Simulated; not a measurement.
MoP2 (Cmc2_1), a vibration from a frozen displacement

All numbers below come from DFT PBEsol, scalar-relativistic, plane waves, PAW. Cutoff 420 eV, Γ-centred 16×16×10 k-points, Gaussian smearing of 0.15 eV. No spin polarisation. Energies are free energies at this smearing, counted from the undisturbed cell; pressure is positive in compression.

The undisturbed cell (relaxed at this level; it needn't be the usual structure):

```
Mo P
1.0
     1.56197   -5.56966    0.00000
     1.56197    5.56966    0.00000
     0.00000    0.00000    4.95324
Mo P
2 4
Direct
  0.90678 0.09322 0.49768
  0.09322 0.90678 0.99768
  0.56990 0.43010 0.37992
  0.43010 0.56990 0.87992
  0.29680 0.70320 0.19740
  0.70320 0.29680 0.69740
```

Every Mo atom is moved by x along the Cartesian unit vector (-1.000, 0.000, 0.000); the cell and all other atoms stay fixed. The cell's volume is 86.18 Å³; the moved atoms weigh 191.900 u together and the others 123.895 u. Some rows repeat others by symmetry and weren't run.

| x (Å) | ΔE (meV/cell) | total force on the moved atoms along the move (eV/Å) | pressure (GPa) |
| --- | --- | --- | --- |
| -0.2000 | 585.07 | 5.7690 | 3.2033 |
| -0.1750 | 449.39 | 5.0824 | 2.4544 |
| -0.1500 | 331.07 | 4.3812 | 1.8051 |
| -0.1000 | 147.75 | 2.9454 | 0.8052 |
| -0.0500 | 37.03 | 1.4798 | 0.2048 |
| 0.0000 | 0.00 | 0.0000 | 0.0045 |
| 0.0500 | 37.03 | -1.4798 | 0.2048 |
| 0.1000 | 147.75 | -2.9454 | 0.8052 |
| 0.1500 | 331.07 | -4.3812 | 1.8051 |
| 0.1750 | 449.39 | -5.0824 | 2.4544 |
| 0.2000 | 585.07 | -5.7690 | 3.2033 |

Question: What frequency belongs to this motion?

Answer: The force constant is k = −dF/dx = 29.596 eV/Å², from the parabola through x = -0.0500, 0 and 0.0500. In every cell the moved atoms swing against the rest, so the mass is μ = m₁m₂/(m₁ + m₂) = 75.288 u, and ν̃ = 521.5 cm⁻¹ × √(|k|/μ) = 327 cm⁻¹. The pattern needn't be a normal mode: ν̃² is then a weighted mean of the squared nonzero frequencies at the zone centre of this cell, so it lies between the lowest and the highest of them.

Question: How far does the harmonic law reach?

Answer: At x = -0.200 Å, kx²/2 = 591.92 meV against the computed 585.07 meV (-1.2 %): the well is still close to harmonic there.

Question: The pressure changes with x². What does that say about the frequency under compression?

Answer: With E = k(V)x²/2, k ∝ V^(−2γ) and x scaling with the cell as V^(1/3), P − P0 = −∂E/∂V = (2γ − 2/3) ΔE/V. At x = 0.1000 Å, V(P − P0) = 86.18 × 0.80066 / 160.2 eV = 430.68 meV and ΔE = 147.75 meV, so γ = 1/3 + V(P − P0)/(2ΔE) = 1.79. This is the Grüneisen parameter of the motion under uniform scaling of the cell: shrinking the cell evenly by 1 % in volume raises the frequency by about 1.79 %.

In a metal these slopes depend on the k mesh and the smearing.

Cost: 6 runs of about 4.6 core-minutes in all, on AMD EPYC 9R45 (Zen 5) (shared hosts).

The Mo sublattice sits in a stiff, nearly harmonic well against phosphorus. Because each sublattice moves rigidly, all Mo–Mo and P–P distances stay fixed, so the restoring force mainly reflects the covalent Mo 4d–P 3p bonding and its metallic screening, not stretching of P–P bonds.

The atoms lie on mirror planes normal to the motion, so Mo–P bonds on one side shorten as their mirror images lengthen. Odd terms in the energy therefore cancel, leaving a slight even-order softening at large amplitude. This near-harmonic shape doesn't mean weak anharmonicity: the pressure rise exposes a coupling between squared displacement and volume, which symmetry allows. The Grüneisen parameter of 1.79 fits Mo–P bonds that stiffen as they shorten.

In the true zone-centre modes of this symmetry, the two inequivalent P sites can move by different amounts, so 327 cm⁻¹ probably averages over more than one optical branch. The positive curvature shows stability against this displacement only, not against other distortions.
